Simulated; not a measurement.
# GeS2: field gradients as cell or settings change, part 2 of 4

Aim: follow the field gradients at the nuclei of GeS2 through further changes. The cell is a COD entry. Its positions were relaxed in an earlier run. Planned: z stretched by -3 %, ions relaxed; z stretched by -2 %, ions relaxed; z stretched by -1 %, ions relaxed; z stretched by +1 %, ions relaxed.

DFT, PBE, plane-wave PAW, default files, scalar-relativistic, frozen cores. Earlier steps stand in the parts before.

## (3) Z stretched by -2 %, ions relaxed

input.yaml, as its differences from that of step 2:

```diff
@@ -2,4 +2,4 @@
   lattice:
-    - [0.0, 11.17, 3.3271]
-    - [5.83, 0.0, 3.3271]
+    - [0.0, 11.17, 3.3614]
+    - [5.83, 0.0, 3.3614]
     - [5.83, 11.17, 0.0]
```

Run with:

```console
> dft run input.yaml --threads 4 --pin off --max-ram 8192MiB --backend cpu --events-out ev --progress --plain --runs-dir out
```

The program printed:

```text
Warning: output.stress: scf.convergence.dr2_threshold = 1e-7 eV (the SCF's general default) is looser than the 1.8e-9 eV advised for a printed stress (1e-10 eV for each atom of the cell: 18). What an SCF threshold leaves in a stress goes as its square root, and in the free energy as the threshold itself, and one threshold admits the most on a small cell: of the crystals measured, under no hybrid functional and no lock of the moments, on runs that ended without the residual-converged pass, on stresses that held no estimate of that error, the worst erred by over 100 MPa in a component at 1e-7 eV an atom and by under 5 at 1e-10. Every solve of this run answers to scf.convergence.dr2_threshold, and the tensor of one is reported: a single SCF on the reported geometry and on this run's grids (its basis.xc_grid and basis.ecutrho_ratio typed), with scf.convergence.dr2_threshold at 1.8e-9 eV or tighter, prints it and tightens no other solve. Else set scf.convergence.dr2_threshold to 1.8e-9 eV or tighter. The threshold is an SCF's pass mark: one that does not reach it within its budget of iterations ends unconverged, or closes short of it on a stop that the run arms, and scf.convergence.dr2_threshold's page says what that costs each kind of run
Warning: RAYON_NUM_THREADS=4 ignored (pool sized by the plan → 4); use --threads N
[... 9 set-up lines as earlier in the session ...]
Crystal: 18 atoms, lattice volume = 437.796 Å³
Basis set: ecut = 420 eV, 8593 PW (Γ), exchange–correlation on 160×90×180 points (8 copies of the dense FFT grid, shifted against one another)
Bands: 96, of which v1, the nominal top of the filled ones, is band 78 counted from 1 (77 counted from 0)
[... 2 set-up lines as earlier in the session ...]
k-points: 46 of 216 (time reversal used)
[... 8 set-up lines as earlier in the session ...]
SCF iter   1: F=—  HF=-36600.091596 eV  |F-HF|=—  |Δ(HF+E_count)|=         —  Δρ=1.55e-3  dr2=1.16e-2  ethr=1.77e-3  ⟨swp⟩=6.0  Hψ=17468  notcnv=0  defer=15
preconditioner: auto → Resta (q_TF=auto, 2.297 Å⁻¹)  ε∞=4.2  [insulator: Δε(μ)=2.327 eV  Ē_g=9.713 eV  σ=0.020 eV  W_gap=1.00  n_scr=98 (ndim 8)  ℏωp=17.4 eV  f_vac=0.106  D(μ)=0.00/eV (n_scr^D=0)  ε∞_Penn≈4.2]
SCF iter   2: F=—  HF=-36600.081941 eV  |F-HF|=—  |Δ(HF+E_count)|=   9.66e-3  Δρ=8.78e-4  dr2=2.75e-3  ethr=7.41e-6  ⟨swp⟩=2.0  Hψ=8966  notcnv=0  defer=512
SCF iter   3: F=—  HF=-36600.082320 eV  |F-HF|=—  |Δ(HF+E_count)|=   3.79e-4  Δρ=2.99e-4  dr2=3.26e-4  ethr=1.76e-6  ⟨swp⟩=2.0  Hψ=7448  notcnv=0  defer=512
SCF iter   4: F=—  HF=-36600.082266 eV  |F-HF|=—  |Δ(HF+E_count)|=   5.42e-5  Δρ=1.22e-4  dr2=5.64e-5  ethr=2.09e-7  ⟨swp⟩=2.0  Hψ=7448  notcnv=0  defer=512
iter 5 did not close the SCF: its close was put off for the readings that it lacked (scf_convergence_deferred on its scf_iter line)
SCF iter   5: F=-36600.082284 eV  HF=-36600.082294 eV  |F-HF|=1.03e-5  |Δ(HF+E_count)|=   2.78e-5  Δρ=4.81e-5  dr2=9.54e-6  ethr=3.62e-8  ⟨swp⟩=2.0  Hψ=7448  notcnv=0  defer=512
SCF iter   6: F=-36600.082291 eV  HF=-36600.082291 eV  |F-HF|=1.86e-7  |Δ(HF+E_count)|=   2.95e-6  Δρ=1.42e-5  dr2=9.38e-7  ethr=6.12e-9  ⟨swp⟩=2.0  Hψ=13225  notcnv=0
SCF 1 converged in 6 iterations: F = -36600.082291 eV  dr2 = 9.38e-7
relax step   1: F+E_penalty+E_count = -36600.08229109 eV  Δ(F+E_penalty+E_count) = +0.000e0 eV  max|allowed force component| = 4.766e-1 eV/Å  Δτ_max = 0.0000 Å  (6 SCF iters, dr2 threshold 1.00e-5 eV, accepted)
Initial density: handed on by an earlier stage of this run
Initial wavefunctions: those handed on with the density
iter 1 solved again at ethr=1.20e-5 eV; its pass at ethr=3.10e-3 eV (dr2=1.88e-2 eV) is discarded
SCF iter   1: F=—  HF=-36600.134494 eV  |F-HF|=—  |Δ(HF+E_count)|=         —  Δρ=2.98e-3  dr2=2.05e-2  ethr=1.20e-5  ⟨swp⟩=2.7  Hψ=13636  notcnv=0  defer=550
preconditioner: auto → Resta (q_TF=auto, 2.297 Å⁻¹)  ε∞=4.2  [insulator: Δε(μ)=2.286 eV  Ē_g=9.649 eV  σ=0.020 eV  W_gap=1.00  n_scr=98 (ndim 8)  ℏωp=17.4 eV  f_vac=0.102  D(μ)=0.00/eV (n_scr^D=0)  ε∞_Penn≈4.2]
SCF iter   2: F=—  HF=-36600.131280 eV  |F-HF|=—  |Δ(HF+E_count)|=   3.21e-3  Δρ=1.57e-3  dr2=5.47e-3  ethr=1.20e-5  ⟨swp⟩=2.0  Hψ=5911  notcnv=0  defer=550
SCF iter   3: F=—  HF=-36600.130491 eV  |F-HF|=—  |Δ(HF+E_count)|=   7.89e-4  Δρ=1.62e-4  dr2=1.51e-4  ethr=3.50e-6  ⟨swp⟩=2.8  Hψ=7201  notcnv=0  defer=550
SCF iter   4: F=—  HF=-36600.130505 eV  |F-HF|=—  |Δ(HF+E_count)|=   1.37e-5  Δρ=5.68e-5  dr2=1.70e-5  ethr=9.69e-8  ⟨swp⟩=2.0  Hψ=5736  notcnv=0  defer=550
SCF iter   5: F=-36600.130511 eV  HF=-36600.130511 eV  |F-HF|=6.72e-7  |Δ(HF+E_count)|=   6.06e-6  Δρ=1.84e-5  dr2=1.89e-6  ethr=9.10e-9  ⟨swp⟩=4.0  Hψ=13461  notcnv=0
SCF 2 converged in 5 iterations: F = -36600.130511 eV  dr2 = 1.89e-6
relax step   2: F+E_penalty+E_count = -36600.13051143 eV  Δ(F+E_penalty+E_count) = -4.822e-2 eV  max|allowed force component| = 1.118e-1 eV/Å  Δτ_max = 0.0422 Å  (5 SCF iters, dr2 threshold 1.42e-5 eV, accepted)
SCF iter   1: F=—  HF=-36600.139893 eV  |F-HF|=—  |Δ(HF+E_count)|=         —  Δρ=1.24e-3  dr2=3.01e-3  ethr=1.77e-5  ⟨swp⟩=3.0  Hψ=8230  notcnv=0  defer=554
preconditioner: auto → Resta (q_TF=auto, 2.297 Å⁻¹)  ε∞=4.3  [insulator: Δε(μ)=2.273 eV  Ē_g=9.635 eV  σ=0.020 eV  W_gap=1.00  n_scr=98 (ndim 8)  ℏωp=17.4 eV  f_vac=0.102  D(μ)=0.00/eV (n_scr^D=0)  ε∞_Penn≈4.3]
SCF iter   2: F=—  HF=-36600.139420 eV  |F-HF|=—  |Δ(HF+E_count)|=   4.72e-4  Δρ=6.33e-4  dr2=7.88e-4  ethr=1.93e-6  ⟨swp⟩=1.0  Hψ=5106  notcnv=0  defer=554
SCF iter   3: F=—  HF=-36600.139336 eV  |F-HF|=—  |Δ(HF+E_count)|=   8.47e-5  Δρ=7.00e-5  dr2=3.26e-5  ethr=5.05e-7  ⟨swp⟩=2.1  Hψ=7364  notcnv=0  defer=554
SCF iter   4: F=—  HF=-36600.139097 eV  |F-HF|=—  |Δ(HF+E_count)|=   2.38e-4  Δρ=2.61e-5  dr2=3.71e-6  ethr=2.09e-8  ⟨swp⟩=2.0  Hψ=7450  notcnv=0  defer=554
SCF iter   5: F=-36600.139098 eV  HF=-36600.139098 eV  |F-HF|=7.38e-8  |Δ(HF+E_count)|=   9.56e-7  Δρ=9.13e-6  dr2=4.79e-7  ethr=5.01e-10  ⟨swp⟩=4.0  Hψ=13984  notcnv=0
SCF 3 converged in 5 iterations: F = -36600.139098 eV  dr2 = 4.79e-7
relax step   3: F+E_penalty+E_count = -36600.13909836 eV  Δ(F+E_penalty+E_count) = -8.587e-3 eV  max|allowed force component| = 4.747e-2 eV/Å  Δτ_max = 0.0145 Å  (5 SCF iters, dr2 threshold 7.82e-7 eV, accepted)
SCF iter   1: F=—  HF=-36600.140449 eV  |F-HF|=—  |Δ(HF+E_count)|=         —  Δρ=5.82e-4  dr2=7.39e-4  ethr=3.61e-6  ⟨swp⟩=3.0  Hψ=8223  notcnv=0  defer=554
preconditioner: auto → Resta (q_TF=auto, 2.297 Å⁻¹)  ε∞=4.3  [insulator: Δε(μ)=2.281 eV  Ē_g=9.635 eV  σ=0.020 eV  W_gap=1.00  n_scr=98 (ndim 8)  ℏωp=17.4 eV  f_vac=0.102  D(μ)=0.00/eV (n_scr^D=0)  ε∞_Penn≈4.3]
SCF iter   2: F=—  HF=-36600.140329 eV  |F-HF|=—  |Δ(HF+E_count)|=   1.20e-4  Δρ=2.98e-4  dr2=1.91e-4  ethr=4.74e-7  ⟨swp⟩=1.0  Hψ=5106  notcnv=0  defer=554
SCF iter   3: F=—  HF=-36600.140310 eV  |F-HF|=—  |Δ(HF+E_count)|=   1.94e-5  Δρ=3.49e-5  dr2=8.49e-6  ethr=1.23e-7  ⟨swp⟩=3.0  Hψ=7971  notcnv=0  defer=554
SCF iter   4: F=—  HF=-36600.140060 eV  |F-HF|=—  |Δ(HF+E_count)|=   2.49e-4  Δρ=1.36e-5  dr2=1.15e-6  ethr=5.44e-9  ⟨swp⟩=2.0  Hψ=7450  notcnv=0  defer=554
SCF iter   5: F=—  HF=-36600.140060 eV  |F-HF|=—  |Δ(HF+E_count)|=   1.65e-7  Δρ=4.87e-6  dr2=1.45e-7  ethr=7.34e-10  ⟨swp⟩=2.0  Hψ=7443  notcnv=0  defer=554
SCF iter   6: F=-36600.140060 eV  HF=-36600.140060 eV  |F-HF|=6.96e-9  |Δ(HF+E_count)|=   7.21e-8  Δρ=2.30e-6  dr2=3.40e-8  ethr=6.41e-11  ⟨swp⟩=4.0  Hψ=13682  notcnv=0
SCF 4 converged in 6 iterations: F = -36600.140060 eV  dr2 = 3.40e-8
relax step   4: F+E_penalty+E_count = -36600.14006037 eV  Δ(F+E_penalty+E_count) = -9.620e-4 eV  max|allowed force component| = 1.649e-2 eV/Å  Δτ_max = 0.0063 Å  (6 SCF iters, accepted)
NSCF: frozen V_eff on 46 k-points
the band table was solved once a step of the walk had ended and its energy, with any forces and stress, was formed, with the checks that follow a solve (22065 applications of the Hamiltonian). They found nothing against the state; the energy, forces and stress were not computed again (output.eigenvalues in the input reference)
SCF converged after 6 iterations
Free energy (F): -36600.140060 eV
Harris-Foulkes:  -36600.140060 eV  (|F-HF|=6.96e-9)
Internal energy: -36600.140060 eV  (E = F + TS)
E sigma→0 (E₀):  -36600.140060 eV
Fermi energy:    5.100318 eV
--- Per-component energies (eV) ---
  E_band       = -1354.235203
  E_kinetic    = 1942.978932
  E_local      = -20914.207298  (includes V_loc(G=0)·N_el)
  E_nonlocal   = 2870.919006
  E_hartree    = 9066.550086
  E_xc         = -1612.808764
  E_vxc        = -1429.028626  (∫ρ·V_xc dr)
  E_paw        = -19335.854611  (= ΣΔE_a)
  E_vpaw       = -1957.985316  (= ΣTr[D̂ρ^β])
  E_aug_tail   = 0.001749  (compensation charges beyond the density's cutoff)
  E_ewald      = -8617.719160
  E_smearing   = -0.000000  (= −TS)
  E_closure    = -0.000000  (closes the sum)
  Σ components = -36600.140060   (vs F -36600.140060, Δ=0.00e0)
--- Forces (eV/Å), atoms counted from 1 ---
  atom   1  Ge     0.00000000     0.00000000     0.01649295
  atom   2  Ge     0.00000000     0.00000000     0.01649295
  atom   3  Ge    -0.00321215    -0.01363660     0.00448372
  atom   4  Ge     0.00321215     0.01363660     0.00448372
  atom   5  Ge     0.00321215    -0.01363660     0.00448372
  atom   6  Ge    -0.00321215     0.01363660     0.00448372
  atom   7  S      0.00223025    -0.00004820    -0.00819059
  atom   8  S     -0.00223025     0.00004820    -0.00819059
  atom   9  S     -0.00223025    -0.00004820    -0.00819059
  atom  10  S      0.00223025     0.00004820    -0.00819059
  atom  11  S      0.00534162     0.00920811    -0.00353485
  atom  12  S     -0.00534162    -0.00920811    -0.00353485
  atom  13  S     -0.00534162     0.00920811    -0.00353485
  atom  14  S      0.00534162    -0.00920811    -0.00353485
  atom  15  S      0.00198764    -0.00015530    -0.00097928
  atom  16  S     -0.00198764     0.00015530    -0.00097928
  atom  17  S     -0.00198764    -0.00015530    -0.00097928
  atom  18  S      0.00198764     0.00015530    -0.00097928
  max |Σ_I F_I| component: 1.02e-4 eV/Å
--- Stress (GPa, compression-positive) ---
        2.818337       0.000000       0.000000
        0.000000       2.684561       0.000000
        0.000000       0.000000       2.487857
  P = ⅓ Tr σ = 2.6636 GPa (26.636 kbar)
--- PAW observables at the nuclei: V_zz in 10²¹ V/m², potentials from the cell's mean, atoms counted from 1 ---
  atom   1  Ge V_zz =    -2.252730   η = 0.1345   by run symmetry: allowed   C_q = +10.6763 MHz
            electrostatic potential = -4316.678647 V   contact ρ = none
  atom   2  Ge V_zz =    -2.252730   η = 0.1345   by run symmetry: allowed   C_q = +10.6763 MHz
            electrostatic potential = -4316.678647 V   contact ρ = none
  atom   3  Ge V_zz =    -1.498136   η = 0.2720   by run symmetry: allowed   C_q = +7.1001 MHz
            electrostatic potential = -4316.718192 V   contact ρ = none
  atom   4  Ge V_zz =    -1.498136   η = 0.2720   by run symmetry: allowed   C_q = +7.1001 MHz
            electrostatic potential = -4316.718192 V   contact ρ = none
  atom   5  Ge V_zz =    -1.498136   η = 0.2720   by run symmetry: allowed   C_q = +7.1001 MHz
            electrostatic potential = -4316.718192 V   contact ρ = none
  atom   6  Ge V_zz =    -1.498136   η = 0.2720   by run symmetry: allowed   C_q = +7.1001 MHz
            electrostatic potential = -4316.718192 V   contact ρ = none
  atom   7  S  V_zz =   -18.535673   η = 0.4052   by run symmetry: allowed   C_q = +31.1044 MHz
            electrostatic potential = -1630.615316 V   contact ρ = none
  atom   8  S  V_zz =   -18.535673   η = 0.4052   by run symmetry: allowed   C_q = +31.1044 MHz
            electrostatic potential = -1630.615316 V   contact ρ = none
  atom   9  S  V_zz =   -18.535673   η = 0.4052   by run symmetry: allowed   C_q = +31.1044 MHz
            electrostatic potential = -1630.615316 V   contact ρ = none
  atom  10  S  V_zz =   -18.535673   η = 0.4052   by run symmetry: allowed   C_q = +31.1044 MHz
            electrostatic potential = -1630.615316 V   contact ρ = none
  atom  11  S  V_zz =   -19.807392   η = 0.4158   by run symmetry: allowed   C_q = +33.2385 MHz
            electrostatic potential = -1630.719248 V   contact ρ = none
  atom  12  S  V_zz =   -19.807392   η = 0.4158   by run symmetry: allowed   C_q = +33.2385 MHz
            electrostatic potential = -1630.719248 V   contact ρ = none
  atom  13  S  V_zz =   -19.807392   η = 0.4158   by run symmetry: allowed   C_q = +33.2385 MHz
            electrostatic potential = -1630.719248 V   contact ρ = none
  atom  14  S  V_zz =   -19.807392   η = 0.4158   by run symmetry: allowed   C_q = +33.2385 MHz
            electrostatic potential = -1630.719248 V   contact ρ = none
  atom  15  S  V_zz =   -18.786735   η = 0.3488   by run symmetry: allowed   C_q = +31.5257 MHz
            electrostatic potential = -1630.708036 V   contact ρ = none
  atom  16  S  V_zz =   -18.786735   η = 0.3488   by run symmetry: allowed   C_q = +31.5257 MHz
            electrostatic potential = -1630.708036 V   contact ρ = none
  atom  17  S  V_zz =   -18.786735   η = 0.3488   by run symmetry: allowed   C_q = +31.5257 MHz
            electrostatic potential = -1630.708036 V   contact ρ = none
  atom  18  S  V_zz =   -18.786735   η = 0.3488   by run symmetry: allowed   C_q = +31.5257 MHz
            electrostatic potential = -1630.708036 V   contact ρ = none
--- Band table (eV; the first three rows and the last of 46) ---
  k-point 0: bands = ["-20.4860", "-20.4842", "-20.4677", "-20.4667", "-20.4666", "-20.4660", "-20.4521", "-20.4507", "-20.4481", "-20.4450", "-20.4434", "-20.4433", "-20.4361", "-20.4320", "-20.4290", "-20.4244", "-20.4217", "-20.4192", "-20.4183", "-20.4171", "-20.4094", "-20.4063", "-20.3966", "-20.3955", "-20.3921", "-20.3915", "-20.3908", "-20.3906", "-20.3874", "-20.3871", "-10.3359", "-9.8564", "-9.2724", "-8.5342", "-8.5085", "-8.4109", "-7.9039", "-7.7702", "-7.7621", "-7.7176", "-7.7095", "-7.6949", "-4.3075", "-4.0335", "-4.0300", "-3.0307", "-2.6122", "-2.0517", "-1.0639", "-0.5020", "-0.4230", "0.4116", "0.4505", "0.4866", "0.6276", "0.7392", "0.7544", "1.1180", "1.3582", "1.5835", "1.8066", "1.8417", "1.9766", "2.1468", "2.1567", "2.3320", "2.3373", "3.0285", "3.2465", "3.4535", "3.4819", "3.5018", "3.6467", "3.6867", "3.7151", "3.7661", "3.8122", "3.8351", "6.2607", "6.5111", "6.6466", "6.8138", "6.8247", "6.9895", "7.9885", "8.0594", "8.3845", "8.3947", "8.8302", "8.9196", "8.9413", "9.1559", "9.2598", "9.5694", "9.7080", "9.7132"]
  k-point 1: bands = ["-20.4859", "-20.4843", "-20.4677", "-20.4668", "-20.4665", "-20.4650", "-20.4522", "-20.4508", "-20.4481", "-20.4457", "-20.4433", "-20.4421", "-20.4360", "-20.4321", "-20.4289", "-20.4245", "-20.4219", "-20.4195", "-20.4189", "-20.4175", "-20.4093", "-20.4066", "-20.3965", "-20.3954", "-20.3920", "-20.3918", "-20.3908", "-20.3906", "-20.3873", "-20.3870", "-10.2792", "-9.8210", "-9.2610", "-8.6123", "-8.5573", "-8.4519", "-7.9321", "-7.8044", "-7.7885", "-7.7287", "-7.7125", "-7.6778", "-4.1859", "-4.0388", "-3.9229", "-3.0034", "-2.5139", "-1.9317", "-0.9897", "-0.5491", "-0.3110", "0.2196", "0.4000", "0.4843", "0.6107", "0.7893", "0.9109", "1.1011", "1.3191", "1.5597", "1.6227", "1.8454", "1.8903", "1.9760", "2.2464", "2.3064", "2.4096", "3.0106", "3.1694", "3.2574", "3.3406", "3.4571", "3.5395", "3.5971", "3.6463", "3.7840", "3.8218", "3.8617", "6.2493", "6.6176", "6.8006", "6.8764", "6.9288", "7.0645", "8.1053", "8.2201", "8.3630", "8.4326", "8.6792", "8.8804", "8.9364", "9.1381", "9.2264", "9.6076", "9.7630", "9.8568"]
  k-point 2: bands = ["-20.4856", "-20.4845", "-20.4677", "-20.4671", "-20.4664", "-20.4619", "-20.4538", "-20.4513", "-20.4480", "-20.4463", "-20.4433", "-20.4389", "-20.4356", "-20.4324", "-20.4292", "-20.4247", "-20.4233", "-20.4208", "-20.4194", "-20.4177", "-20.4091", "-20.4071", "-20.3964", "-20.3949", "-20.3931", "-20.3915", "-20.3910", "-20.3897", "-20.3874", "-20.3872", "-10.1429", "-9.7214", "-9.2925", "-8.7929", "-8.6654", "-8.4915", "-7.9937", "-7.8469", "-7.8173", "-7.7650", "-7.7199", "-7.6602", "-4.0652", "-4.0038", "-3.6409", "-2.8762", "-2.3638", "-1.6636", "-0.7835", "-0.5741", "-0.1559", "0.0119", "0.2708", "0.3638", "0.5725", "0.7771", "1.0122", "1.1702", "1.2838", "1.4032", "1.5189", "1.6925", "1.8177", "1.8976", "2.0252", "2.2003", "2.5287", "2.8518", "2.9171", "3.1000", "3.2342", "3.3096", "3.4394", "3.5123", "3.6251", "3.7658", "3.8543", "3.8830", "6.3776", "6.5796", "6.7674", "6.9997", "7.1896", "7.3405", "8.1392", "8.2094", "8.3609", "8.5777", "8.6884", "8.7959", "8.9061", "9.2394", "9.3473", "9.5992", "9.7503", "9.8209"]
  k-point 45: bands = ["-20.4850", "-20.4850", "-20.4678", "-20.4678", "-20.4583", "-20.4583", "-20.4571", "-20.4571", "-20.4476", "-20.4476", "-20.4363", "-20.4363", "-20.4343", "-20.4343", "-20.4293", "-20.4293", "-20.4238", "-20.4238", "-20.4199", "-20.4199", "-20.4083", "-20.4083", "-20.3949", "-20.3949", "-20.3934", "-20.3934", "-20.3886", "-20.3886", "-20.3881", "-20.3881", "-9.7529", "-9.7529", "-9.3202", "-9.3202", "-8.4799", "-8.4799", "-7.9368", "-7.9368", "-7.8960", "-7.8960", "-7.7491", "-7.7491", "-3.7408", "-3.7408", "-2.8744", "-2.8744", "-2.1871", "-2.1871", "-0.4173", "-0.4173", "-0.3792", "-0.3792", "0.3374", "0.3374", "0.4353", "0.4353", "0.8443", "0.8443", "1.3506", "1.3506", "1.6072", "1.6072", "2.0232", "2.0232", "2.3671", "2.3671", "2.4172", "2.4172", "2.8268", "2.8268", "2.9578", "2.9578", "3.3485", "3.3485", "3.5857", "3.5857", "3.8981", "3.8981", "6.8056", "6.8056", "7.1964", "7.1964", "7.2732", "7.2732", "8.2823", "8.2823", "8.3325", "8.3325", "9.1917", "9.1917", "9.2316", "9.2316", "9.4599", "9.4599", "9.5073", "9.5073"]
--- Relaxed structure (4 steps of the walk, 4 accepted, 0 SCFs on fresh bases) ---
  F+E_penalty+E_count = -36600.14006037 eV   max|allowed force component| = 1.649e-2 eV/Å
  atoms:
    - { symbol: Ge, position: [0.00707929332822378, 0.00707929332822378, -0.00707929332822378] }
    - { symbol: Ge, position: [0.2570792933282237, 0.2570792933282237, 0.2429207066717763] }
    - { symbol: Ge, position: [0.0044901124466531495, 0.9694683247879543, 0.27374124505617475] }
    - { symbol: Ge, position: [0.9694683247879543, 0.0044901124466531495, 0.752300317709218] }
    - { symbol: Ge, position: [0.4976996822907822, 0.9762587549438251, 0.2805316752120457] }
    - { symbol: Ge, position: [0.9762587549438253, 0.49769968229078204, 0.24550988755334702] }
    - { symbol: S, position: [0.23960733799144773, 0.18340169632177983, 0.9111344871895447] }
    - { symbol: S, position: [0.18340169632177994, 0.23960733799144762, 0.6658564784972277] }
    - { symbol: S, position: [0.5841435215027722, 0.3388655128104553, 0.06659830367822012] }
    - { symbol: S, position: [0.3388655128104553, 0.5841435215027722, 0.010392662008552267] }
    - { symbol: S, position: [0.6605128374119345, 1.0244576840965198, 0.30280389067675795] }
    - { symbol: S, position: [1.0244576840965198, 0.6605128374119343, 0.012225587814787775] }
    - { symbol: S, position: [0.23777441218521245, 0.947196109323242, 0.22554231590348006] }
    - { symbol: S, position: [0.9471961093232422, 0.2377744121852124, 0.5894871625880653] }
    - { symbol: S, position: [0.7489322651681759, 0.6060504484973105, 0.5069545407475302] }
    - { symbol: S, position: [0.6060504484973106, 0.7489322651681758, 0.13806274558698362] }
    - { symbol: S, position: [0.1119372544130165, 0.7430454592524697, 0.6439495515026895] }
    - { symbol: S, position: [0.7430454592524698, 0.11193725441301633, 0.5010677348318243] }
--- Löwdin populations: 18 sites ---
  site symbol       q [e]
     0     Ge     13.4051
     1     Ge     13.4051
     2     Ge     13.4200
     3     Ge     13.4200
     4     Ge     13.4200
     5     Ge     13.4200
     6      S      6.2215
     7      S      6.2215
     8      S      6.2215
     9      S      6.2215
    10      S      6.2013
    11      S      6.2013
    12      S      6.2013
    13      S      6.2013
    14      S      6.1972
    15      S      6.1972
    16      S      6.1972
    17      S      6.1972
  spilling = 0.006600 (of n_electrons = 156.000000)
```

Run time: 51 s. Hardware: 4 threads of AMD EPYC 9R45 (Zen 5), shared host; peak memory 2.6 GiB.

The steps of the relaxation:

```tsv
step	energy change (eV)	largest force component (eV/Å)
1	0.0000	0.477
2	-0.0482	0.112
3	-0.0568	0.047
4	-0.0578	0.016
```

Largest displacement: 0.043 Å (atom 18 and its like, S); mean 0.024 Å.

State: gap on the mesh 2.28 eV, largest force 0.016 eV/Å, pressure 2.7 GPa.

Against step 2 (V_zz in 10²¹ V/m²):

```tsv
site	atoms	V_zz, step 2	V_zz, step 3	η, step 2	η, step 3
Ge1	1, 2	-2.33	-2.25	0.16	0.13
Ge3	3, 4, 5, …	-1.47	-1.50	0.33	0.27
S7	7, 8, 9, …	-18.49	-18.54	0.41	0.41
S11	11, 12, 13, …	-19.79	-19.81	0.41	0.42
S15	15, 16, 17, …	-18.71	-18.79	0.34	0.35
```

The sizes of the gradients above 0.15 moved by 0.4 % in the median, 3 % at the site that moves most (small gradients counted from 0.15; Ge1, -2.33 to -2.25). With rigid cores the core electrons don't respond to the crystal's field.

(Part 2 of 4 ends here.)
